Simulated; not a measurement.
The system is SiTe2.

```xyz
3
Lattice="3.8005 0.0000 0.0000 -1.9002 3.2913 0.0000 0.0000 0.0000 7.0791" Properties=species:S:1:pos:R:3 pbc="T T T"
Te    1.9002    1.0971    1.6041
Te    0.0000    2.1942    5.4750
Si    0.0000    0.0000    0.0000
```

The cell comes from a database or a generator and needn't be the stable form of this composition.

| Quantity | Value |
| --- | --- |
| Program | unnamed code |
| Task | relaxation of cell and atoms |
| Functional | HSE06 |
| Potentials or basis | built-in PAW |
| Cutoff | 420 eV (not typed: the program's choice for these potentials) |
| k mesh | 6 × 6 × 2 |
| Occupations | fermi-dirac, width 0.05 eV |
| Spin | no spin polarisation |

At the start: volume 29.52 Å³/atom.

Task: How do energy, volume and symmetry change on relaxing?

Result: It ends after 7 steps and the volume is 30.20 Å³/atom (+2.3 %); space group P-3m1 (No. 164, to 0.05 Å).

The path:
```csv
step,energy change (eV),largest force (eV/Å),volume (Å³)
1,0.0000,0.2820,88.55
2,-0.0104,0.0215,88.01
3,-0.0110,0.0115,88.39
4,-0.0115,0.0054,89.31
5,-0.0117,0.0018,90.02
6,-0.0116,0.0018,90.61
7,-0.0120,0.0018,90.61
```

Final structure:
```
Te Si
1.0
     3.77689    0.00000    0.00000
    -1.88845    3.27088    0.00000
     0.00000    0.00000    7.33450
Te Si
2 1
Direct
  0.66667 0.33333 0.21595
  0.33333 0.66667 0.78405
  0.00000 0.00000 0.00000
```

Caveat: the k mesh is coarse (spacing up to 0.44 Å⁻¹), so the values aren't converged, least of all with exact exchange; the plane-wave basis is chosen anew once the cell has moved, so the energies of steps on either side of that aren't comparable; this functional lacks dispersion, which binds the layers, so the pressure and a relaxed spacing across them are unreliable; the PAW data sets come from PBE, with cores solved anew for the run's functional, which leaves a small shift of forces and pressure.

Time and hardware: the HSE06 cell relaxation behind this (3 atoms in its input) took 2.3 min of wall time on one NVIDIA H100 GPU, with 2 threads of AMD EPYC 7R13 (Zen 3). The host was shared, so the time is rough. The program was a development build.
